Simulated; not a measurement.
# LuNiC2 (Amm2): further runs

The runs below take LuNiC2 through single point, with PBE.

All numbers are computed with an electronic-structure code; they aren't measurements. Logs are shortened: lines on timing, memory, paths and dates and some standing lists are left out, and cuts for length are marked.

## (1) The structure

The structure is orthorhombic, space group Amm2 (No. 38). The conventional cell has a = 3.448 Å, b = 4.457 Å, c = 5.914 Å, α = 90.00°, β = 90.00°, γ = 90.00°. Lu (site symmetry mm2) has 8 C at 2.56 to 2.60 Å and 6 Ni at 2.88 to 2.89 Å as nearest neighbours. Ni (site symmetry mm2) is surrounded by 4 C at 1.91 to 1.96 Å. C (site symmetry m) has 1 C at 1.37 Å as nearest neighbours.

The cell is a database's computed one.

## (2) Single point, PBE, collinear spin, ferromagnetic start

input.yaml reads:

```yaml
crystal:
  lattice:
    - [3.44770319, 0.0, 0.0]
    - [0.0, 2.22836484, 2.95699915]
    - [0.0, -2.22836484, 2.95699915]
  atoms:
    - { symbol: Lu, position: [0.0, 0.99823287, 0.99823287] }
    - { symbol: Ni, position: [0.5, 0.38890523, 0.38890523], spin: 1.0 }
    - { symbol: C, position: [0.5, 0.54479085, 0.85307206] }
    - { symbol: C, position: [0.5, 0.85307206, 0.54479085] }
hamiltonian:
  xc: pbe
  pseudopotentials: { kind: paw }
magnetization:
  spin_polarized: true
kpoints:
  mp_grid: { grid: [8, 8, 8] }
scf:
  occupations: { method: gaussian, width: 0.025 }
output:
  forces: true
  stress: true
  eigenvalues: true
```

Potentials or basis: built-in PAW.

The run is started by

```console
$ dft run input.yaml --threads 2 --pin off --max-ram 5632MiB --backend cpu --events-out ev --progress --plain --runs-dir out
```

The program printed:

```text
Warning: RAYON_NUM_THREADS=2 ignored (pool sized by the plan → 2); use --threads N
Engine: dft, x86_64-unknown-linux-gnu
Pseudopotentials: kind: paw
Pseudopotential: Lu, paw, valence charge 25, recommended cutoff 420 eV (normal), Lu.paw
Pseudopotential: Ni, paw, valence charge 18, recommended cutoff 420 eV (normal), Ni.paw
Pseudopotential: C, paw, valence charge 4, recommended cutoff 420 eV (normal), C.paw
Functional definition: PBE
  parameter kappa = 0.804
  parameter beta = 0.06672455060314922
  exchange = pbe_x(kappa = kappa, mu = beta*pi^2/3)
  correlation = pbe_c(beta = beta)
Crystal: 4 atoms, lattice volume = 45.436 Å³
Basis set: ecut = 420 eV, 893 PW (Γ), exchange–correlation on 48×50×50 points (8 copies of the dense FFT grid, shifted against one another)
Bands: 32, of which v1, the nominal top of the filled ones, is band 26 counted from 1 (25 counted from 0)
Symmetry: 4 space group operations
Space group: Amm2 (ITA 38), of the structure as read, at distance tolerance 3.6e-5 Å
Magnetic group: BNS 38.187 (UNI 285), of the structure as read, at distance tolerance 3.6e-5 Å
k-points: 105 of 512 (time reversal used)
Non-local potential: Lu, projectors of the file, l = 0: 3, l = 1: 2, l = 2: 2, l = 3: 3
Non-local potential: Ni, projectors of the file, l = 0: 3, l = 1: 2, l = 2: 3, l = 3: 1
Non-local potential: C, projectors of the file, l = 0: 2, l = 1: 2, l = 2: 1
PAW form: soft (Blöchl's): semilocal exchange-correlation on the pseudo side does not see the compensation charge
PAW one-centre angular grid: Lu, 590 points (default); XC on 64 Gauss nodes
PAW one-centre angular grid: Ni, 590 points (default); XC on 64 Gauss nodes
PAW one-centre angular grid: C, 110 points (default); XC on 64 Gauss nodes
Initial density: superposition of atomic densities (chi_scale 0.1, normalization cell, long waves kept (reshape's long-wave potential 0.00 eV rms))
Starting moments: Σ|m| = 1 μB on 1 of 4 sites
Initial wavefunctions: pseudopotential atomic-orbital guess
Functional: x = pbe(κ = 0.804, μ = 0.2195149727645171), c = pbe(β = 0.06672455060314922)
SCF iter   1: F=—  HF=-21079.058759 eV  |F-HF|=—  |Δ(HF+E_count)|=         —  Δρ=1.74e-1 (↑1.74e-1 ↓7.24e-2)  dr2=2.08e1  dr2_m=1.33e0  M=0.120 μB ∫|m|=0.227 μB  β_m=0.30  ethr=3.10e-3  ⟨swp⟩=5.7  Hψ=32934  notcnv=0
Mixer restart at iter 1: flushing history
preconditioner: auto → Kerker (q_TF=auto, 2.781 Å⁻¹)  [metal: Δε(μ)=0.009 eV  Ē_g=13.119 eV  σ=0.025 eV  W_gap=0.20  n_scr=16 (ndim 8)  ℏωp=35.3 eV  f_vac=0.000  D(μ)=1.64/eV (n_scr^D=16)]
spin=Collinear: Kerker preconditioning applied to the charge; magnetization (m = ρ↑ − ρ↓) channel mixes plain (no charge-response kernel on spin).
SCF iter   2: F=—  HF=-21073.659109 eV  |F-HF|=—  |Δ(HF+E_count)|=    5.40e0  Δρ=6.95e-2 (↑4.29e-2 ↓6.95e-2)  dr2=1.11e0  dr2_m=9.22e-1  M=0.036 μB ∫|m|=0.116 μB  β_m=0.31  ethr=3.10e-3  ⟨swp⟩=4.8  Hψ=19278  notcnv=0  defer=402
SCF iter   3: F=—  HF=-21074.105459 eV  |F-HF|=—  |Δ(HF+E_count)|=   4.46e-1  Δρ=4.52e-2 (↑3.56e-2 ↓4.52e-2)  dr2=5.60e-1  dr2_m=4.99e-1  M=0.022 μB ∫|m|=0.089 μB  β_m=0.56  ethr=2.18e-3  ⟨swp⟩=3.0  Hψ=14194  notcnv=0  defer=413
SCF iter   4: F=—  HF=-21075.155503 eV  |F-HF|=—  |Δ(HF+E_count)|=    1.05e0  Δρ=3.00e-2 (↑2.01e-2 ↓3.00e-2)  dr2=9.44e-1  dr2_m=1.06e-2  M=0.004 μB ∫|m|=0.018 μB  β_m=0.77  ethr=1.10e-3  ⟨swp⟩=3.2  Hψ=15657  notcnv=0  defer=408
SCF iter   5: F=—  HF=-21075.288294 eV  |F-HF|=—  |Δ(HF+E_count)|=   1.33e-1  Δρ=6.71e-3 (↑6.39e-3 ↓6.71e-3)  dr2=6.37e-2  dr2_m=3.59e-3  M=0.005 μB ∫|m|=0.011 μB  β_m=0.60  ethr=1.10e-3  ⟨swp⟩=3.3  Hψ=13576  notcnv=0  defer=408
SCF iter   6: F=—  HF=-21075.245405 eV  |F-HF|=—  |Δ(HF+E_count)|=   4.29e-2  Δρ=3.33e-3 (↑3.33e-3 ↓3.14e-3)  dr2=1.97e-2  dr2_m=1.45e-3  M=0.004 μB ∫|m|=0.008 μB  β_m=0.76  ethr=1.25e-4  ⟨swp⟩=3.0  Hψ=18449  notcnv=0  defer=414
SCF iter   7: F=—  HF=-21075.237144 eV  |F-HF|=—  |Δ(HF+E_count)|=   8.26e-3  Δρ=3.78e-3 (↑2.08e-3 ↓3.78e-3)  dr2=8.56e-3  dr2_m=3.72e-4  M=-0.001 μB ∫|m|=0.002 μB  β_m=0.83  ethr=3.87e-5  ⟨swp⟩=3.1  Hψ=13418  notcnv=0  defer=414
SCF iter   8: F=—  HF=-21075.241151 eV  |F-HF|=—  |Δ(HF+E_count)|=   4.01e-3  Δρ=1.10e-3 (↑5.63e-4 ↓1.10e-3)  dr2=9.06e-4  dr2_m=4.61e-5  M=-0.001 μB ∫|m|=0.001 μB  β_m=0.91  ethr=1.68e-5  ⟨swp⟩=2.9  Hψ=12614  notcnv=0  defer=414
SCF iter   9: F=—  HF=-21075.241382 eV  |F-HF|=—  |Δ(HF+E_count)|=   2.31e-4  Δρ=4.25e-4 (↑2.15e-4 ↓4.25e-4)  dr2=1.69e-4  dr2_m=6.08e-6  M=-0.001 μB ∫|m|=0.001 μB  β_m=0.96  ethr=1.78e-6  ⟨swp⟩=2.1  Hψ=12832  notcnv=0  defer=414
SCF iter  10: F=—  HF=-21075.241392 eV  |F-HF|=—  |Δ(HF+E_count)|=   9.67e-6  Δρ=8.01e-5 (↑6.28e-5 ↓8.01e-5)  dr2=1.10e-5  dr2_m=5.09e-8  M=-0.000 μB ∫|m|=0.000 μB  β_m=0.98  ethr=3.32e-7  ⟨swp⟩=2.3  Hψ=11257  notcnv=0  defer=414
SCF iter  11: F=—  HF=-21075.241431 eV  |F-HF|=—  |Δ(HF+E_count)|=   3.96e-5  Δρ=4.01e-5 (↑4.01e-5 ↓3.79e-5)  dr2=2.14e-6  dr2_m=1.18e-9  M=-0.000 μB ∫|m|=0.000 μB  β_m=0.99  ethr=2.15e-8  ⟨swp⟩=2.1  Hψ=12192  notcnv=0  defer=414
SCF iter  12: F=—  HF=-21075.241431 eV  |F-HF|=—  |Δ(HF+E_count)|=   2.40e-7  Δρ=7.27e-6 (↑5.90e-6 ↓7.27e-6)  dr2=8.17e-8  dr2_m=5.98e-10  M=-0.000 μB ∫|m|=0.000 μB  β_m=0.99  ethr=4.19e-9  ⟨swp⟩=2.0  Hψ=10294  notcnv=0  defer=414
SCF iter  13: F=—  HF=-21075.241431 eV  |F-HF|=—  |Δ(HF+E_count)|=   4.64e-8  Δρ=3.10e-6 (↑3.10e-6 ↓2.85e-6)  dr2=1.34e-8  dr2_m=3.00e-11  M=-0.000 μB ∫|m|=0.000 μB  β_m=0.98  ethr=1.60e-10  ⟨swp⟩=3.0  Hψ=15328  notcnv=0  defer=414
SCF iter  14: F=-21075.241431 eV  HF=-21075.241431 eV  |F-HF|=3.58e-8  |Δ(HF+E_count)|=   5.65e-9  Δρ=4.76e-6 (↑4.76e-6 ↓4.59e-6)  dr2=2.84e-8  dr2_m=3.45e-12  M=0.000 μB ∫|m|=0.000 μB  ethr=2.62e-11  ⟨swp⟩=11.5  Hψ=39800  notcnv=0
SCF 1 converged in 14 iterations: F = -21075.241431 eV  dr2 = 2.84e-8
WARN: the starting moments were not kept: the SCF closed with an absolute magnetisation of 1.4e-6 μB, where they sum to 1 μB in size (1 site). That is at most 0.1 of that sum. Measured as dr2_m measures the in/out step, that magnetisation stands 2.3e-12 eV from none, at or under the dr2_threshold of 1.0e-7 eV: it is no larger than a step whose dr2_m would equal this threshold. The system may hold no moment; this SCF shows only that its start led to no more than that. To try another start: raise the starting moments (crystal.atoms[].spin, magnetization.per_species, magnetization.initial_magnetization, or on a non-collinear deck that types none of these the spinor_matrix: blocks that start its atoms; where the total moment is fixed, keep their sum and leave initial_magnetization as it is; typed ones take the place of any that the run laid by itself, positive ones on a crystal's lanthanoids without a Hubbard term where scf.initial_density.shell_occupations: [] is typed) or, if the notice of its spin-set hold's release reads "site moments contracting" or "site moments show no strong build", lengthen the hold (scf.mixing.spin_hold: { on: { confirm: 4 } }). Each may lead to a state that holds a moment. A second SCF, from the converged charge density, with the starting moments and any scf.initial_density.shell_occupations laid on it anew, would have followed, and was not run: the deck does not ask for one (magnetization.retry_lost_moments is false, the default). To let it run, set magnetization.retry_lost_moments: true and run the deck again, where that key's refused combinations let it; where memory then withholds it, that run's warning says so.
SCF converged after 14 iterations
Magnetization: 0.0000 μB (25.5000 up, 25.5000 down)
Absolute magnetization: 0.0000 μB (∫|ρ↑−ρ↓|, with the PAW one-centre terms)
Spin contamination: 0.0000 ħ² per cell (⟨S²⟩ above its minimum at these occupations)
Per-site moments (μB) at R_I (Å): [(3.056736626871621e-8, 1.0578613314700311), (8.201022514492579e-7, 0.7868032991632538), (1.6492584369183483e-8, 0.5667444825872413), (1.649258436095866e-8, 0.5667444825872413)]
Free energy (F): -21075.241431 eV
Harris-Foulkes:  -21075.241431 eV  (|F-HF|=3.58e-8)
Internal energy: -21075.240877 eV  (E = F + TS)
E sigma→0 (E₀):  -21075.241154 eV
Entropy (-TS):   -0.000554 eV (-0.139 meV/atom)
Fermi energy:    16.992345 eV
--- Per-component energies (eV) ---
  E_band       = -184.517315
  E_kinetic    = 884.401005
  E_local      = -10310.199010  (includes V_loc(G=0)·N_el)
  E_nonlocal   = 1260.674247
  E_hartree    = 4325.636793
  E_xc         = -402.627541
  E_vxc        = -491.544632  (∫ρ·V_xc dr)
  E_paw        = -9198.335047  (= ΣΔE_a)
  E_vpaw       = -179.134082  (= ΣTr[D̂ρ^β])
  E_aug_tail   = 0.000594  (compensation charges beyond the density's cutoff)
  E_ewald      = -7634.791918
  E_smearing   = -0.000554  (= −TS)
  E_closure    = 0.000000  (closes the sum)
  Σ components = -21075.241431   (vs F -21075.241431, Δ=0.00e0)
--- Forces (eV/Å), atoms counted from 1 ---
  atom   1  Lu     0.00000000    -0.00000000     0.03292999
  atom   2  Ni     0.00000000     0.00000000    -0.07575709
  atom   3  C      0.00000000    -0.04564459     0.02139715
  atom   4  C      0.00000000     0.04564459     0.02139715
  max |Σ_I F_I| component: 3.28e-5 eV/Å
--- Stress (GPa, compression-positive) ---
        3.151170       0.000000      -0.000000
        0.000000       5.056233      -0.000000
       -0.000000      -0.000000       4.634614
  P = ⅓ Tr σ = 4.2807 GPa (42.807 kbar)
--- Band table (eV; the first three rows and the last of 210) ---
  k-point 0 ↑: bands = ["-87.1398", "-47.7573", "-47.6869", "-47.1789", "-39.1701", "-9.8952", "-9.8384", "-9.8129", "0.6852", "8.2281", "9.7239", "11.1832", "11.8550", "11.9774", "12.0013", "12.0593", "12.0849", "12.1176", "12.3394", "13.1737", "13.2962", "14.2635", "14.6148", "14.7764", "15.6241", "17.3423", "17.5476", "19.1347", "20.9660", "21.1632", "21.5288", "22.3264"]
[... 3 lines left out ...]
```

Wall time 22 s (2 threads of Intel Xeon Platinum 8375C at 2.90GHz (Ice Lake), shared host); peak memory 0.62 GiB.

Results:

* Free energy: -21075.2414 eV
* Pressure: 4.3 GPa
* Largest force: 0.076 eV/Å
* Band gap on the k mesh: none (metal or under the smearing width)
* Net moment: 0.00 μB per cell
* Absolute moment: 0.00 μB per cell

Forces on the atoms (eV/Å):
```
Lu   0.000  0.000  0.033
Ni   0.000  0.000 -0.076
C    0.000 -0.046  0.021
C    0.000  0.046  0.021
```

Levels at points of the mesh, in eV from the Fermi level:
Spin up:
```
              k point  band 21  band 22  band 23  band 24  band 25  band 26  band 27  band 28  band 29  band 30
   (0.00, 0.00, 0.00)    -3.70    -2.73    -2.38    -2.22    -1.37     0.35     0.56     2.14     3.97     4.17
  (0.00, 0.00, -0.50)    -4.00    -3.08    -2.67    -2.05    -1.72     0.23     1.51     2.61     4.14     4.17
 (0.00, -0.50, -0.50)    -3.81    -3.53    -3.33    -2.36    -1.14     1.55     2.05     2.74     3.97     5.01
  (-0.50, 0.00, 0.00)    -3.41    -2.85    -2.81    -1.81    -0.78    -0.68     0.08     2.09     4.51     5.01
 (-0.50, 0.00, -0.50)    -4.07    -3.04    -2.87    -1.85    -1.50    -1.11     2.56     2.94     5.26     5.67
(-0.50, -0.50, -0.50)    -3.95    -3.41    -2.36    -1.69    -1.67    -0.88     1.70     4.36     5.56     5.75
```
Spin down:
```tsv
k point	band 23	band 24	band 25	band 26	band 27	band 28
(0.00, 0.00, 0.00)	-2.38	-2.22	-1.37	0.35	0.56	2.14
(0.00, 0.00, -0.50)	-2.67	-2.05	-1.72	0.23	1.51	2.61
(0.00, -0.50, -0.50)	-3.33	-2.36	-1.14	1.55	2.05	2.74
(-0.50, 0.00, 0.00)	-2.81	-1.81	-0.78	-0.68	0.08	2.09
(-0.50, 0.00, -0.50)	-2.87	-1.85	-1.50	-1.11	2.56	2.94
(-0.50, -0.50, -0.50)	-2.36	-1.69	-1.67	-0.88	1.70	4.36
```

Caveat: spin-orbit coupling is left out, which moves the levels of the heavy elements; the starting moments weren't kept.

## (3) Single point, PBE, collinear spin, ferromagnetic start

input.yaml: that of step 2 with these lines changed.

```diff
@@ -18,3 +18,3 @@
 scf:
-  occupations: { method: gaussian, width: 0.025 }
+  occupations: { method: gaussian, width: 0.026 }
 output:
```

Potentials or basis: built-in PAW.

The run is started by

```console
$ dft run input.yaml --threads 2 --pin off --max-ram 5632MiB --backend cpu --events-out ev --progress --plain --runs-dir out
```

Wall time 25 s (2 threads of Intel Xeon Platinum 8375C at 2.90GHz (Ice Lake), shared host); peak memory 0.63 GiB.

The run converged. Its results:

```
Free energy            : -21075.2415 eV
Pressure               : 4.3 GPa
Largest force          : 0.076 eV/Å
Band gap on the k mesh : none (metal or under the smearing width)
Net moment             : 0.00 μB per cell
Absolute moment        : 0.00 μB per cell
```

Forces in eV/Å, atoms in the order of the input:
```
Lu   0.000  0.000  0.033
Ni   0.000  0.000 -0.076
C    0.000 -0.046  0.021
C    0.000  0.046  0.021
```

Stress tensor (GPa, compression positive):
```
3.15 0.00 0.00
0.00 5.06 0.00
0.00 0.00 4.63
```

Levels at points of the mesh, in eV from the Fermi level:
Spin up:
| k point | band 22 | band 23 | band 24 | band 25 | band 26 | band 27 | band 28 | band 29 |
| --- | --- | --- | --- | --- | --- | --- | --- | --- |
| (0.00, 0.00, 0.00) | -2.73 | -2.38 | -2.22 | -1.37 | 0.35 | 0.56 | 2.14 | 3.97 |
| (0.00, 0.00, -0.50) | -3.08 | -2.67 | -2.05 | -1.72 | 0.23 | 1.51 | 2.61 | 4.14 |
| (0.00, -0.50, -0.50) | -3.53 | -3.33 | -2.36 | -1.14 | 1.55 | 2.05 | 2.74 | 3.97 |
| (-0.50, 0.00, 0.00) | -2.85 | -2.81 | -1.81 | -0.78 | -0.68 | 0.08 | 2.09 | 4.51 |
| (-0.50, 0.00, -0.50) | -3.04 | -2.87 | -1.85 | -1.50 | -1.11 | 2.56 | 2.94 | 5.26 |
| (-0.50, -0.50, -0.50) | -3.41 | -2.36 | -1.69 | -1.67 | -0.88 | 1.70 | 4.36 | 5.56 |
Spin down:
| k point | band 21 | band 22 | band 23 | band 24 | band 25 | band 26 | band 27 | band 28 | band 29 | band 30 |
| --- | --- | --- | --- | --- | --- | --- | --- | --- | --- | --- |
| (0.00, 0.00, 0.00) | -3.70 | -2.73 | -2.38 | -2.22 | -1.37 | 0.35 | 0.56 | 2.14 | 3.97 | 4.17 |
| (0.00, 0.00, -0.50) | -4.00 | -3.08 | -2.67 | -2.05 | -1.72 | 0.23 | 1.51 | 2.61 | 4.14 | 4.17 |
| (0.00, -0.50, -0.50) | -3.81 | -3.53 | -3.33 | -2.36 | -1.14 | 1.55 | 2.05 | 2.74 | 3.97 | 5.01 |
| (-0.50, 0.00, 0.00) | -3.41 | -2.85 | -2.81 | -1.81 | -0.78 | -0.68 | 0.08 | 2.09 | 4.51 | 5.01 |
| (-0.50, 0.00, -0.50) | -4.07 | -3.04 | -2.87 | -1.85 | -1.50 | -1.11 | 2.56 | 2.94 | 5.26 | 5.67 |
| (-0.50, -0.50, -0.50) | -3.95 | -3.41 | -2.36 | -1.69 | -1.67 | -0.88 | 1.70 | 4.36 | 5.56 | 5.75 |

Caveat: spin-orbit coupling is left out, which moves the levels of the heavy elements; the starting moments weren't kept.

## (4) Single point, PBE, collinear spin, ferromagnetic start

input.yaml: that of step 3 with these lines changed.

```diff
@@ -18,3 +18,3 @@
 scf:
-  occupations: { method: gaussian, width: 0.026 }
+  occupations: { method: gaussian, width: 0.027 }
 output:
```

The run is started by

```console
$ dft run input.yaml --threads 2 --pin off --max-ram 5632MiB --backend cpu --events-out ev --progress --plain --runs-dir out
```

Run time: 25 s. Hardware: 2 threads of Intel Xeon Platinum 8375C at 2.90GHz (Ice Lake), shared host; peak memory 0.63 GiB.

It converged, with:

```
Free energy            : -21075.2415 eV
Pressure               : 4.3 GPa
Largest force          : 0.076 eV/Å
Band gap on the k mesh : none (metal or under the smearing width)
Net moment             : 0.00 μB per cell
Absolute moment        : 0.00 μB per cell
```

Forces on the atoms (eV/Å):
```
Lu   0.000  0.000  0.033
Ni   0.000  0.000 -0.076
C    0.000 -0.046  0.021
C    0.000  0.046  0.021
```

Stress tensor (GPa, compression positive):
```
3.15 0.00 0.00
0.00 5.06 0.00
0.00 0.00 4.63
```

Levels at points of the mesh, in eV from the Fermi level:
Spin up:
```tsv
k point	band 22	band 23	band 24	band 25	band 26	band 27	band 28	band 29
(0.00, 0.00, 0.00)	-2.73	-2.38	-2.22	-1.37	0.35	0.56	2.14	3.97
(0.00, 0.00, -0.50)	-3.08	-2.67	-2.05	-1.72	0.23	1.51	2.61	4.14
(0.00, -0.50, -0.50)	-3.53	-3.33	-2.36	-1.14	1.55	2.05	2.74	3.97
(-0.50, 0.00, 0.00)	-2.85	-2.81	-1.81	-0.78	-0.68	0.08	2.09	4.51
(-0.50, 0.00, -0.50)	-3.04	-2.87	-1.85	-1.50	-1.11	2.56	2.94	5.26
(-0.50, -0.50, -0.50)	-3.41	-2.36	-1.69	-1.67	-0.88	1.70	4.36	5.56
```
Spin down:
| k point | band 23 | band 24 | band 25 | band 26 | band 27 | band 28 |
| --- | --- | --- | --- | --- | --- | --- |
| (0.00, 0.00, 0.00) | -2.38 | -2.22 | -1.37 | 0.35 | 0.56 | 2.14 |
| (0.00, 0.00, -0.50) | -2.67 | -2.05 | -1.72 | 0.23 | 1.51 | 2.61 |
| (0.00, -0.50, -0.50) | -3.33 | -2.36 | -1.14 | 1.55 | 2.05 | 2.74 |
| (-0.50, 0.00, 0.00) | -2.81 | -1.81 | -0.78 | -0.68 | 0.08 | 2.09 |
| (-0.50, 0.00, -0.50) | -2.87 | -1.85 | -1.50 | -1.11 | 2.56 | 2.94 |
| (-0.50, -0.50, -0.50) | -2.36 | -1.69 | -1.67 | -0.88 | 1.70 | 4.36 |

Caveat: spin-orbit coupling is left out, which moves the levels of the heavy elements; the starting moments weren't kept.

## (5) Single point, PBE, collinear spin, ferromagnetic start

input.yaml: that of step 4 with these lines changed.

```diff
@@ -18,3 +18,3 @@
 scf:
-  occupations: { method: gaussian, width: 0.027 }
+  occupations: { method: gaussian, width: 0.028 }
 output:
@@ -23 +23,5 @@
   eigenvalues: true
+  write_density: true
+  write_potential: true
+  elf: true
+  volumetric_format: npy
```

The run is started by

```console
$ dft run input.yaml --threads 2 --pin off --max-ram 5632MiB --backend cpu --events-out ev --progress --plain --runs-dir out
```

It took 26 s on 2 threads of Intel Xeon Platinum 8375C at 2.90GHz (Ice Lake), shared host; peak memory 0.63 GiB.

Results (log left out):

```yaml
Free_energy: -21075.2415 eV
Pressure: 4.3 GPa
Largest_force: 0.076 eV/Å
Band_gap_on_the_k_mesh: none (metal or under the smearing width)
Net_moment: 0.00 μB per cell
Absolute_moment: 0.00 μB per cell
```

Forces on the atoms (eV/Å):
```
Lu   0.000  0.000  0.033
Ni   0.000  0.000 -0.076
C    0.000 -0.046  0.021
C    0.000  0.046  0.021
```

Stress tensor (GPa, compression positive):
```
3.15 0.00 0.00
0.00 5.06 0.00
0.00 0.00 4.63
```

Levels at points of the mesh, in eV from the Fermi level:
Spin up:
```
              k point  band 23  band 24  band 25  band 26  band 27  band 28
   (0.00, 0.00, 0.00)    -2.38    -2.22    -1.37     0.35     0.56     2.14
  (0.00, 0.00, -0.50)    -2.67    -2.05    -1.72     0.23     1.51     2.61
 (0.00, -0.50, -0.50)    -3.33    -2.36    -1.14     1.55     2.05     2.74
  (-0.50, 0.00, 0.00)    -2.81    -1.81    -0.78    -0.68     0.08     2.09
 (-0.50, 0.00, -0.50)    -2.87    -1.85    -1.50    -1.11     2.56     2.94
(-0.50, -0.50, -0.50)    -2.36    -1.69    -1.67    -0.88     1.70     4.36
```
Spin down:
```csv
k point,band 22,band 23,band 24,band 25,band 26,band 27,band 28,band 29
"(0.00, 0.00, 0.00)",-2.73,-2.38,-2.22,-1.37,0.35,0.56,2.14,3.97
"(0.00, 0.00, -0.50)",-3.08,-2.67,-2.05,-1.72,0.23,1.51,2.61,4.14
"(0.00, -0.50, -0.50)",-3.53,-3.33,-2.36,-1.14,1.55,2.05,2.74,3.97
"(-0.50, 0.00, 0.00)",-2.85,-2.81,-1.81,-0.78,-0.68,0.08,2.09,4.51
"(-0.50, 0.00, -0.50)",-3.04,-2.87,-1.85,-1.50,-1.11,2.56,2.94,5.26
"(-0.50, -0.50, -0.50)",-3.41,-2.36,-1.69,-1.67,-0.88,1.70,4.36,5.56
```

Caveat: spin-orbit coupling is left out, which moves the levels of the heavy elements; the starting moments weren't kept.

## (6) The runs side by side

| smearing | gap on the mesh (eV) | pressure (GPa) | moment (μB) | largest force (eV/Å) |
| --- | --- | --- | --- | --- |
| gaussian 0.025 eV | none | 4.3 | 0.00 | 0.08 |
| gaussian 0.026 eV | none | 4.3 | 0.00 | 0.08 |
| gaussian 0.027 eV | none | 4.3 | 0.00 | 0.08 |
| gaussian 0.028 eV | none | 4.3 | 0.00 | 0.08 |

Alike in all rows: task single point; level PBE; potentials or basis built-in PAW; spin collinear, ferromagnetic start; cell as given; k mesh 8 × 8 × 8; cutoff (eV) 420.

Every run on the cell as given and a fine mesh finds a metal.

Caveats: spin-orbit coupling is left out, which moves the levels of the heavy elements; the starting moments weren't kept.

Absolute energies hang on the potentials; compare differences alone.
